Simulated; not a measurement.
**Co: relaxing the structure by PAW and LAPW**

Where does Co settle (cell and atoms relaxed from the given volume), by PAW and LAPW? Both runs start alike, so that frozen cores can be judged against all electrons.

This is Co in the fcc structure; at room conditions it is hcp.

Method: DFT r²SCAN, scalar-relativistic.

**1. The system as given**

Symmetry: Fm-3m, No. 225, cubic system. Conventional cell: a = 3.544 Å, b = 3.544 Å, c = 3.544 Å, α = 90.00°, β = 90.00°, γ = 90.00°. Around Co (site symmetry m-3m) lie 12 Co at 2.51 Å.

As a file:

```
CELL_PARAMETERS angstrom
0.00000 1.77210 1.77210
1.77210 0.00000 1.77210
1.77210 1.77210 0.00000
ATOMIC_POSITIONS crystal
Co 0.00000 0.00000 0.00000
```

The geometry is a database entry used as it stands. It may stem from high pressure or temperature, or be incomplete, so it serves as a test cell.

**2. Frozen-core PAW**

File input.yaml:

```yaml
crystal:
  lattice:
    - [0.0, 1.7721, 1.7721]
    - [1.7721, 0.0, 1.7721]
    - [1.7721, 1.7721, 0.0]
  atoms:
    - { symbol: Co, position: [0.0, 0.0, 0.0], spin: 2.0 }
magnetization:
  spin_polarized: true
kpoints:
  mp_grid: { grid: [16, 16, 16] }
scf:
  occupations: { method: fermi_dirac, width: 0.05 }
hamiltonian:
  xc: r2scan
  pseudopotentials: { kind: paw }
output:
  forces: true
  stress: true
  efg: { contact_densities: true }
relax:
  f_tol: 0.005
  max_steps: 80
  cell: {}
```

On the command line:

```
$ dft run input.yaml --threads 1 --pin off --max-ram 3072MiB --backend cpu --events-out ev --progress --plain --runs-dir out
```

Log, cut to the lines that bear on the results:

```text
[...]
Pseudopotentials: kind: paw
Pseudopotential: Co, paw, valence charge 17, recommended cutoff 500 eV (meta_gga)
Functional definition: r2SCAN
[...]
Crystal: 1 atoms, lattice volume = 11.130 Å³
Basis set: ecut = 500 eV, 283 PW (Γ), exchange–correlation on 80×80×80 points (64 copies of the dense FFT grid, shifted against one another)
Bands: 14, of which v1, the nominal top of the filled ones, is band 9 counted from 1 (8 counted from 0)
Symmetry: 48 space group operations
Space group: Fm-3m (ITA 225), of the structure as read, at distance tolerance 2.2e-5 Å
Magnetic group: BNS 225.116 (UNI 1618), of the structure as read, at distance tolerance 2.2e-5 Å
k-points: 145 of 4096
[...]
Starting moments: Σ|m| = 2 μB on 1 of 1 site
[...]
SCF iter   1: F=—  HF=-5131.114654 eV  |F-HF|=—  |Δ(HF+E_count)|=         —  Δρ=1.10e-1 (↑1.66e-2 ↓1.10e-1)  dr2=1.03e0  dr2_τ=8.91e-3  dr2_m=2.33e-1  M=1.937 μB ∫|m|=2.049 μB  β_m=1.00  ethr=3.10e-3  ⟨swp⟩=5.4  Hψ=20379  notcnv=0
[...]
relax step   1: F+E_penalty+E_count = -5131.55403047 eV  Δ(F+E_penalty+E_count) = +0.000e0 eV  max|allowed force component| = 0.000e0 eV/Å  Δτ_max = 0.0000 Å  P = -5.742 GPa  Ω = 11.130 Å³  (16 SCF iters, dr2 threshold 1.00e-7 eV, accepted)
[...]
relax step   2: F+E_penalty+E_count = -5131.55872665 eV  Δ(F+E_penalty+E_count) = -4.696e-3 eV  max|allowed force component| = 0.000e0 eV/Å  Δτ_max = 0.0000 Å  P = -2.675 GPa  Ω = 10.958 Å³  energy of the carried Pulay correction = +1.534e-4 eV  (10 SCF iters, dr2 threshold 1.00e-7 eV, accepted)
[...]
SCF iter   6: F=—  HF=-5131.559841 eV  |F-HF|=—  |Δ(HF+E_count)|=   5.22e-5  Δρ=2.81e-4 (↑1.54e-4 ↓2.81e-4)  dr2=1.05e-5  dr2_τ=4.71e-8  dr2_m=4.52e-7  M=1.827 μB ∫|m|=2.069 μB  β_m=1.00  ethr=4.65e-8  ⟨swp⟩=1.7  Hψ=4842  notcnv=0  κ⁻¹=1.2e-5(r=5)
```

**3. More of the same log: cell and atoms relaxed from 1.0 times the given volume**

The log, continued, cut to the lines that bear on the results:

```text
SCF iter   7: F=—  HF=-5131.560013 eV  |F-HF|=—  |Δ(HF+E_count)|=   1.72e-4  Δρ=3.87e-5 (↑2.17e-5 ↓3.87e-5)  dr2=1.48e-7  dr2_τ=3.75e-9  dr2_m=1.23e-8  M=1.825 μB ∫|m|=2.068 μB  β_m=1.00  ethr=4.65e-8  ⟨swp⟩=2.0  Hψ=6581  notcnv=0  κ⁻¹=1.1e-7(r=6)
[...]
relax step   3: F+E_penalty+E_count = -5131.56002100 eV  Δ(F+E_penalty+E_count) = -1.294e-3 eV  max|allowed force component| = 0.000e0 eV/Å  Δτ_max = 0.0000 Å  P = +0.153 GPa  Ω = 10.812 Å³  energy of the carried Pulay correction = +2.852e-4 eV  (11 SCF iters, dr2 threshold 1.00e-7 eV, accepted)
[...]
relax step   4: F+E_penalty+E_count = -5131.56001762 eV  Δ(F+E_penalty+E_count) = +3.375e-6 eV  max|allowed force component| = 0.000e0 eV/Å  Δτ_max = 0.0000 Å  P = -0.004 GPa  Ω = 10.820 Å³  energy of the carried Pulay correction = +2.782e-4 eV  (7 SCF iters, dr2 threshold 5.83e-8 eV, accepted)
[...]
       -0.029879      -0.000000      -0.000000
       -0.000000      -0.029879      -0.000000
       -0.000000       0.000000      -0.029879
  P = ⅓ Tr σ = -0.0299 GPa (-0.299 kbar)
--- PAW observables at the nuclei: V_zz in 10²¹ V/m², potentials from the cell's mean, atoms counted from 1 ---
  atom   1  Co V_zz =    +0.000000   η = 0.0000   by run symmetry: forbidden
            electrostatic potential = -3393.122805 V   contact ρ = 114584.948607 e/Å³   contact ρ_s (e/Å³): all electrons -2.367470, valence +2.807054
--- Relaxed structure (4 steps of the walk, 4 accepted, 1 SCFs on fresh bases) ---
  F+E_penalty+E_count = -5131.55976904 eV   max|allowed force component| = 0.000e0 eV/Å   (the final SCF, on the basis selected at the relaxed cell)
  cell:  # Å, volume = 10.8200 Å³
    - [3.2960687837793352e-34, 1.7554948773132208, 1.7554948773132208]
    - [1.7554948773132208, -1.7993032491162555e-34, 1.7554948773132208]
    - [1.7554948773132208, 1.7554948773132208, -3.6304525734381085e-34]
  atoms:
    - { symbol: Co, position: [0.0, 0.0, 0.0] }
```

Wall time 31 s (1 thread, shared host).

The steps of the relaxation:

```
step  energy from step 1 (eV/cell)  largest force component (eV/Å)  pressure (GPa)  volume (Å³)
   1                        0.0000                          0.0000           -5.74        11.13
   2                       -0.0047                          0.0000           -2.67        10.96
   3                       -0.0060                          0.0000            0.15        10.81
   4                       -0.0060                          0.0000            0.00        10.82
   5                       -0.0057                          0.0000           -0.03        10.82
```

Step 1 is the start. Step 5 repeats the geometry before on a plane-wave basis chosen anew for that cell, so the energy can jump there without any move; the table keeps such jumps.

| input's cell | before | after | change |
| --- | --- | --- | --- |
| a (Å) | 2.506 | 2.483 | -0.9 % |
| b (Å) | 2.506 | 2.483 | -0.9 % |
| c (Å) | 2.506 | 2.483 | -0.9 % |
| volume (Å³/atom) | 11.13 | 10.82 | -2.8 % |

**4. LAPW, all electrons**

Edit input.yaml of step 2 so:

```diff
@@ -15,3 +15,3 @@
   xc: r2scan
-  pseudopotentials: { kind: paw }
+  pseudopotentials: { kind: all_electron, lapw: { basis_error: 0.001 } }
 output:
@@ -19,3 +19,2 @@
   stress: true
-  efg: { contact_densities: true }
 relax:
```

On the command line:

```
$ dft run input.yaml --threads 1 --pin off --max-ram 3072MiB --backend cpu --events-out ev --progress --plain --runs-dir out
```

Log, cut to the lines that bear on the results:

```text
[...]
LAPW: plane waves up to 9.246 Å⁻¹, error target 1.0e-3 eV per atom; small_component_spin mean_spin; Co in spheres of 1.215 Å, 17 of its electrons in bands, Dirac shells []
[...]
Pseudopotentials: kind: all_electron
Pseudopotential: Co, LAPW, valence charge 17, Koelling and Harmon's equation, gaussian nucleus
Functional definition: r2SCAN
[...]
Crystal: 1 atoms, lattice volume = 11.130 Å³
Basis set: ecut = 325.72556564243496 eV, 169 PW (Γ), exchange–correlation at level 3
Bands: 14, of which v1, the nominal top of the filled ones, is band 9 counted from 1 (8 counted from 0)
Symmetry: 48 space group operations
Space group: Fm-3m (ITA 225), of the structure as read, at distance tolerance 2.2e-5 Å
Magnetic group: BNS 225.116 (UNI 1618), of the structure as read, at distance tolerance 2.2e-5 Å
k-points: 145 of 4096
[...]
Starting moments: Σ|m| = 2 μB on 1 of 1 site
[...]
SCF iter   1: F=—  HF=-37923.803037 eV  |F-HF|=—  |Δ(HF+E_count)|=         —  Δρ=1.19e-2 (↑9.49e-3 ↓1.19e-2)  dr2=3.78e-3  dr2_τ=8.90e-2  dr2_m=1.01e-2  M=1.793 μB ∫|m|=1.857 μB  β_m=1.00  ethr=2.21e-5  ⟨swp⟩=3.7  Hψ=31216  notcnv=0
[...]
the basis was enlarged: its passes take 4.3 MiB over the memory plan, 2 of 2 planned eigensolver slots
[...]
the basis was enlarged: its passes take 6.9 MiB over the memory plan, 2 of 2 planned eigensolver slots
[...]
relax step   1: F+E_penalty+E_count = -37924.10907312 eV  Δ(F+E_penalty+E_count) = +0.000e0 eV  max|allowed force component| = 0.000e0 eV/Å  Δτ_max = 0.0000 Å  P = -5.262 GPa  Ω = 11.130 Å³  (15 SCF iters, accepted)
[...]
relax step   2: F+E_penalty+E_count = -37924.11289306 eV  Δ(F+E_penalty+E_count) = -3.820e-3 eV  max|allowed force component| = 0.000e0 eV/Å  Δτ_max = 0.0000 Å  P = -2.461 GPa  Ω = 10.972 Å³  (8 SCF iters, accepted)
[...]
```

**5. More of the same log: cell and atoms relaxed from 1.0 times the given volume, LAPW in place of PAW files**

The log, continued, cut to the lines that bear on the results:

```text
[...]
SCF iter   1: F=—  HF=-37924.113826 eV  |F-HF|=—  |Δ(HF+E_count)|=         —  Δρ=2.95e-4 (↑2.95e-4 ↓2.63e-4)  dr2=4.67e-7  dr2_τ=5.00e-5  dr2_m=7.48e-6  M=1.822 μB ∫|m|=2.063 μB  β_m=1.00  ethr=1.14e-8  ⟨swp⟩=5.2  Hψ=26600  notcnv=0
[...]
relax step   3: F+E_penalty+E_count = -37924.11388460 eV  Δ(F+E_penalty+E_count) = -9.915e-4 eV  max|allowed force component| = 0.000e0 eV/Å  Δτ_max = 0.0000 Å  P = +0.136 GPa  Ω = 10.837 Å³  (8 SCF iters, accepted)
[...]
relax step   4: F+E_penalty+E_count = -37924.11388751 eV  Δ(F+E_penalty+E_count) = -2.909e-6 eV  max|allowed force component| = 0.000e0 eV/Å  Δτ_max = 0.0000 Å  P = -0.004 GPa  Ω = 10.844 Å³  (3 SCF iters, accepted)
[...]
Free energy (F): -37924.113882 eV
[...]
E sigma→0 (E₀):  -37924.111897 eV
Entropy (-TS):   -0.003971 eV (-3.971 meV/atom)
Fermi energy:    19.442614 eV
[...]
--- Forces (eV/Å), atoms counted from 1 ---
  atom   1  Co     0.00000000    -0.00000000    -0.00000000
[...]
--- Stress (GPa, compression-positive) ---
       -0.001685       0.000000       0.000000
        0.000000      -0.001685       0.000000
        0.000000       0.000000      -0.001685
  P = ⅓ Tr σ = -0.0017 GPa (-0.017 kbar)
--- Relaxed structure (4 steps of the walk, 4 accepted, 1 SCFs on fresh bases) ---
  F+E_penalty+E_count = -37924.11388246 eV   max|allowed force component| = 0.000e0 eV/Å   (the final SCF, on the basis selected at the relaxed cell)
  cell:  # Å, volume = 10.8444 Å³
    - [-4.275335596351456e-34, 1.7568107300743365, 1.7568107300743365]
    - [1.7568107300743365, -9.044285358389674e-34, 1.7568107300743365]
    - [1.7568107300743365, 1.7568107300743365, -8.479017523490318e-34]
  atoms:
    - { symbol: Co, position: [0.0, 0.0, 0.0] }
```

Run time: 1.8 min. Hardware: 1 thread, shared host.

Relaxation path:

| step | energy from step 1 (eV/cell) | largest force component (eV/Å) | pressure (GPa) | volume (Å³) |
| --- | --- | --- | --- | --- |
| 1 | 0.0000 | 0.0000 | -5.26 | 11.13 |
| 2 | -0.0038 | 0.0000 | -2.46 | 10.97 |
| 3 | -0.0048 | 0.0000 | 0.14 | 10.84 |
| 4 | -0.0048 | 0.0000 | 0.00 | 10.84 |
| 5 | -0.0048 | 0.0000 | 0.00 | 10.84 |

Step 1 is the start. Step 5 repeats the geometry before on a plane-wave basis chosen anew for that cell, so the energy can jump there without any move; the table keeps such jumps.

| input's cell | before | after | change |
| --- | --- | --- | --- |
| a (Å) | 2.506 | 2.485 | -0.9 % |
| b (Å) | 2.506 | 2.485 | -0.9 % |
| c (Å) | 2.506 | 2.485 | -0.9 % |
| volume (Å³/atom) | 11.13 | 10.84 | -2.6 % |

**6. Summary of results**

| quantity | value |
| --- | --- |
| PAW: cell | a = 2.483 Å, b = 2.483 Å, c = 2.483 Å, α = 60.00°, β = 60.00°, γ = 60.00° |
| PAW: volume | 10.820 Å³/atom |
| PAW: energy gained | 6.0 meV/atom |
| PAW: accepted moves | 3 |
| PAW: space group | Fm-3m → Fm-3m |
| LAPW: cell | a = 2.485 Å, b = 2.485 Å, c = 2.485 Å, α = 60.00°, β = 60.00°, γ = 60.00° |
| LAPW: volume | 10.844 Å³/atom |
| LAPW: energy gained | 4.8 meV/atom |
| LAPW: accepted moves | 3 |
| LAPW: space group | Fm-3m → Fm-3m |

By PAW the volume changes by -2.8 % in 3 moves, and the energy falls by 6.0 meV/atom. PAW's final volume lies -0.22 % from LAPW's, and its energy gain differs from LAPW's by +1.2 meV/atom. LAPW took about 4 times as long as PAW (1.8 min against 31 s, on a shared host and with the outputs that each input asks for).
